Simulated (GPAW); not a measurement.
# Al (Fm-3m) in GPAW: relaxation of cell and atoms with PBEsol

Aim: the relaxation of cell and atoms of Al with PBEsol.

Program: GPAW 26.7.0. These are calculated values, not measurements. Logs are shortened: lines on timing, memory, paths and dates and some standing lists are left out, and cuts for length are marked. The log counts tension as positive stress, the text compression.

### 1 The crystal as given

Symmetry: Fm-3m, No. 225, cubic system. Conventional cell: a = 4.050 Å, b = 4.050 Å, c = 4.050 Å, α = 90.00°, β = 90.00°, γ = 90.00°. Al (site symmetry m-3m) is surrounded by 12 Al at 2.86 Å.

### 2 Relaxation of cell and atoms, PBEsol, target pressure 30 GPa, at which the enthalpy is minimised

File run.py:

```python
from ase import Atoms
from ase.filters import FrechetCellFilter
from ase.io import write
from ase.optimize import BFGS
from ase.units import GPa
from gpaw import GPAW, PW, setup_paths

setup_paths.insert(0, '.')

atoms = Atoms(['Al'],
              cell=[[0.0, 2.024805, 2.024805],
                    [2.024805, 0.0, 2.024805],
                    [2.024805, 2.024805, 0.0]],
              scaled_positions=[[0.0, 0.0, 0.0]],
              pbc=True)

calc = GPAW(mode=PW(600),
            xc='PBEsol',
            kpts={'size': (11, 11, 11), 'gamma': True},
            occupations={'name': 'fermi-dirac', 'width': 0.05},
            nbands=7,
            convergence={'density': 1e-05, 'forces': 0.0001},
            maxiter=150,
            txt='gpaw.txt')
atoms.calc = calc
opt = BFGS(FrechetCellFilter(atoms, scalar_pressure=30 * GPa), trajectory='relax.traj', logfile='-')
done = opt.run(fmax=0.02, steps=60)
calc.write('gs.gpw')
write('result.traj', atoms)
print('Converged:', done)
print('Cell:', atoms.cell.cellpar().round(4))
print('Volume:', round(atoms.get_volume(), 4))
print(atoms.get_scaled_positions().round(5))
```

Potentials or basis: PAW data sets generated in the run's folder for this functional, pw.

Run with:

```console
$ gpaw-setup -f PBEsol Al
$ OMP_NUM_THREADS=1 python run.py
```

gpaw.txt:

```text
__  _  _
 | _ |_)|_||  |
 |__||  | ||/\| - 26.7.0

Input parameters:
  mode=PW(ecut=600.0),
  convergence={'density': 1e-05, 'forces': 0.0001},
  kpts=MonkhorstPack(size=(11, 11, 11), gamma=True),
  maxiter=150,
  nbands=7,
  occupations=Occupations(name='fermi-dirac', width=0.05),
  xc=XC(name='PBEsol')

Diagonalizing LCAO Hamiltonian
Converting LCAO to pw mode

       Al

Atoms  # Å, Bohr magnetons
|   | symbol |        x |        y |        z |    initial magnetic moments |
|---|--------|----------|----------|----------|-----------------------------|
| 0 |     Al | 0.000000 | 0.000000 | 0.000000 | ( 0.0000,  0.0000,  0.0000) |

Unit cell  # Å
| periodic |        x |        y |        z |  lengths |    angles |
|----------|----------|----------|----------|----------|-----------|
|      yes | 0.000000 | 2.024805 | 2.024805 | 2.863507 | 60.000000 |
|      yes | 2.024805 | 0.000000 | 2.024805 | 2.863507 | 60.000000 |
|      yes | 2.024805 | 2.024805 | 0.000000 | 2.863507 | 60.000000 |

Number of symmetries: 48
Symmetry operations  # r_c * U_cc + t_c -> r_c
|    | kind |            matrix            |
|----|------|------------------------------|
|  0 |  σ   |  1, 0, 0,  1, 0,-1,  1,-1, 0 |
|  1 |  C2  |  1, 0, 0,  1,-1, 0,  1, 0,-1 |
|  2 |  E   |  1, 0, 0,  0, 1, 0,  0, 0, 1 |
|  3 |  σ   |  1, 0, 0,  0, 0, 1,  0, 1, 0 |
|  4 |  C4  |  1, 0,-1,  1, 0, 0,  1,-1, 0 |
|  5 |  S6  |  1, 0,-1,  1,-1, 0,  1, 0, 0 |
|  6 |  σ   |  1, 0,-1,  0, 1,-1,  0, 0,-1 |
|  7 |  C3  |  1, 0,-1,  0, 0,-1,  0, 1,-1 |
|  8 |  S6  |  1,-1, 0,  1, 0, 0,  1, 0,-1 |
[... 190 lines left out ...]
No gap
No difference between direct/indirect transitions

Stress tensor  # eV/Ang^3
|         x |         y |        z |
|-----------|-----------|----------|
|  0.011108 | -0.000000 | 0.000000 |
| -0.000000 |  0.011108 | 0.000000 |
|  0.000000 |  0.000000 | 0.011108 |

Forces  # eV/Ang
|       x |       y |       z |
|---------|---------|---------|
| 0.00000 | 0.00000 | 0.00000 |  # Al   0

Interpolating wave functions to new cell

       Al

Atoms  # Å, Bohr magnetons
|   | symbol |        x |        y |        z |    initial magnetic moments |
|---|--------|----------|----------|----------|-----------------------------|
| 0 |     Al | 0.000000 | 0.000000 | 0.000000 | ( 0.0000,  0.0000,  0.0000) |

Unit cell  # Å
| periodic |        x |        y |         z |  lengths |    angles |
|----------|----------|----------|-----------|----------|-----------|
|      yes | 0.000000 | 1.931752 |  1.931752 | 2.731910 | 60.000000 |
|      yes | 1.931752 | 0.000000 |  1.931752 | 2.731910 | 60.000000 |
[... 465 lines left out ...]
| periodic |        x |         y |        z |  lengths |    angles |
|----------|----------|-----------|----------|----------|-----------|
|      yes | 0.000000 |  1.867165 | 1.867165 | 2.640571 | 60.000000 |
|      yes | 1.867165 | -0.000000 | 1.867165 | 2.640571 | 60.000000 |
|      yes | 1.867165 |  1.867165 | 0.000000 | 2.640571 | 60.000000 |

Number of symmetries: 48
Symmetry operations  # r_c * U_cc + t_c -> r_c
|    | kind |            matrix            |
|----|------|------------------------------|
|  0 |  σ   |  1, 0, 0,  1, 0,-1,  1,-1, 0 |
|  1 |  C2  |  1, 0, 0,  1,-1, 0,  1, 0,-1 |
|  2 |  E   |  1, 0, 0,  0, 1, 0,  0, 0, 1 |
|  3 |  σ   |  1, 0, 0,  0, 0, 1,  0, 1, 0 |
|  4 |  C4  |  1, 0,-1,  1, 0, 0,  1,-1, 0 |
|  5 |  S6  |  1, 0,-1,  1,-1, 0,  1, 0, 0 |
|  6 |  σ   |  1, 0,-1,  0, 1,-1,  0, 0,-1 |
|  7 |  C3  |  1, 0,-1,  0, 0,-1,  0, 1,-1 |
|  8 |  S6  |  1,-1, 0,  1, 0, 0,  1, 0,-1 |
[... 148 lines left out ...]
SCF iterations
|iter     | |      energy | eigst |  dens |force |
|---------|-|-------------|-------|-------|------|
|iter:   1| |   -3.850160 | -2.45 |       |      |
|iter:   2| |   -3.850131 | -6.67 | -2.14 |      |
|iter:   3| |   -3.849896c| -4.87 | -2.17 |      |
|iter:   4| |   -3.849886c| -5.62 | -2.69 |      |
|iter:   5| |   -3.849886c| -8.15c| -3.70 |      |
|iter:   6| |   -3.849886c| -7.66c| -4.20 |      |
|iter:   7| |   -3.849886c| -8.91c| -5.38c|      |
|iter:   8| |   -3.849886c| -9.83c| -5.83c|-25.03c|

Converged in 8 steps
Energy contributions relative to reference atoms: (reference = -6590.127727)

Energy contributions:
  Kinetic:          14.651885
  Coulomb:         -10.130806
  Zero:             -0.014667
  External:          0.000000
  Xc:               -8.354918
  Entropy:          -0.002759
  Spinorbit:         0.000000
  ----------------------------
  Free energy:      -3.851266
  Extrapolated:     -3.849886
[... 18 lines left out ...]
Stress tensor  # eV/Ang^3
|         x |         y |         z |
|-----------|-----------|-----------|
| -0.184908 | -0.000000 | -0.000000 |
| -0.000000 | -0.184908 | -0.000000 |
| -0.000000 | -0.000000 | -0.184908 |

Forces  # eV/Ang
|       x |       y |        z |
|---------|---------|----------|
| 0.00000 | 0.00000 | -0.00000 |  # Al   0

Interpolating wave functions to new cell

       Al

Atoms  # Å, Bohr magnetons
|   | symbol |        x |         y |        z |    initial magnetic moments |
|---|--------|----------|-----------|----------|-----------------------------|
| 0 |     Al | 0.000000 | -0.000000 | 0.000000 | ( 0.0000,  0.0000,  0.0000) |

Unit cell  # Å
| periodic |        x |        y |        z |  lengths |    angles |
|----------|----------|----------|----------|----------|-----------|
|      yes | 0.000000 | 1.866017 | 1.866017 | 2.638947 | 60.000000 |
|      yes | 1.866017 | 0.000000 | 1.866017 | 2.638947 | 60.000000 |
|      yes | 1.866017 | 1.866017 | 0.000000 | 2.638947 | 60.000000 |

Number of symmetries: 48
Symmetry operations  # r_c * U_cc + t_c -> r_c
|    | kind |            matrix            |
|----|------|------------------------------|
|  0 |  σ   |  1, 0, 0,  1, 0,-1,  1,-1, 0 |
|  1 |  C2  |  1, 0, 0,  1,-1, 0,  1, 0,-1 |
|  2 |  E   |  1, 0, 0,  0, 1, 0,  0, 0, 1 |
|  3 |  σ   |  1, 0, 0,  0, 0, 1,  0, 1, 0 |
|  4 |  C4  |  1, 0,-1,  1, 0, 0,  1,-1, 0 |
|  5 |  S6  |  1, 0,-1,  1,-1, 0,  1, 0, 0 |
|  6 |  σ   |  1, 0,-1,  0, 1,-1,  0, 0,-1 |
|  7 |  C3  |  1, 0,-1,  0, 0,-1,  0, 1,-1 |
|  8 |  S6  |  1,-1, 0,  1, 0, 0,  1, 0,-1 |
[... 148 lines left out ...]
SCF iterations
|iter     | |      energy | eigst |  dens |force |
|---------|-|-------------|-------|-------|------|
|iter:   1| |   -3.845425 | -4.71 |       |      |
|iter:   2| |   -3.845425 | -8.62c| -3.25 |      |
|iter:   3| |   -3.845424c| -7.09 | -3.27 |      |
|iter:   4| |   -3.845424c| -7.84c| -3.80 |      |
|iter:   5| |   -3.845424c| -9.18c| -4.80 |      |
|iter:   6| |   -3.845424c| -9.70c| -5.30c|      |
|iter:   7| |   -3.845424c|-10.76c| -6.49c|-27.06c|
[... 33 lines left out ...]
Stress tensor  # eV/Ang^3
|         x |         y |         z |
|-----------|-----------|-----------|
| -0.187207 | -0.000000 |  0.000000 |
| -0.000000 | -0.187207 |  0.000000 |
|  0.000000 |  0.000000 | -0.187207 |

Forces  # eV/Ang
|       x |       y |       z |
|---------|---------|---------|
| 0.00000 | 0.00000 | 0.00000 |  # Al   0

# Writing to gs.gpw (mode='')
```

Run time: 24 s. Hardware: 1 thread of Intel Xeon Platinum 8375C at 2.90GHz (Ice Lake), shared host; peak memory 0.15 GiB.

Results:

* Free energy: -3.8468 eV
* Relaxed volume: 13.00 Å³/atom
* Relaxed cell: a = 2.639 Å, b = 2.639 Å, c = 2.639 Å, α = 60.00°, β = 60.00°, γ = 60.00°
* Space group after relaxing (to 0.05 Å): Fm-3m (No. 225)
* Energy change on relaxing (the enthalpy is what falls): +246.3 meV/atom
* Ionic steps: 5
* Pressure after relaxing: 30.0 GPa
* Band gap on the k mesh: none (metal or under the smearing width)

Step by step:
```csv
step,energy change (eV),largest force (eV/Å),pressure (GPa),volume (Å³)
1,0.0000,0.0000,-1.78,16.60
2,0.0632,0.0000,12.76,14.42
3,0.3026,0.0000,34.53,12.71
4,0.2418,0.0000,29.63,13.02
5,0.2463,0.0000,29.99,13.00
```

Final structure:
```xyz
1
Lattice="0.0000 1.8660 1.8660 1.8660 0.0000 1.8660 1.8660 1.8660 0.0000" Properties=species:S:1:pos:R:3 pbc="T T T"
Al    0.0000    0.0000    0.0000
```

Caveat: the real-space grid changes only in steps as the cell moves; the volume moved by over 15 % at a fixed basis, so the end points are rough.

### 3 The reference run

An earlier run on the cell as given: functional PBEsol; potentials or basis PAW data sets generated in the run's folder for this functional; cutoff 600 eV; basis pw; k mesh 11 × 11 × 11; occupations fermi-dirac, width 0.05 eV; no spin polarisation.

* Pressure: -1.8 GPa
* Band gap on the k mesh: none (metal or under the smearing width)
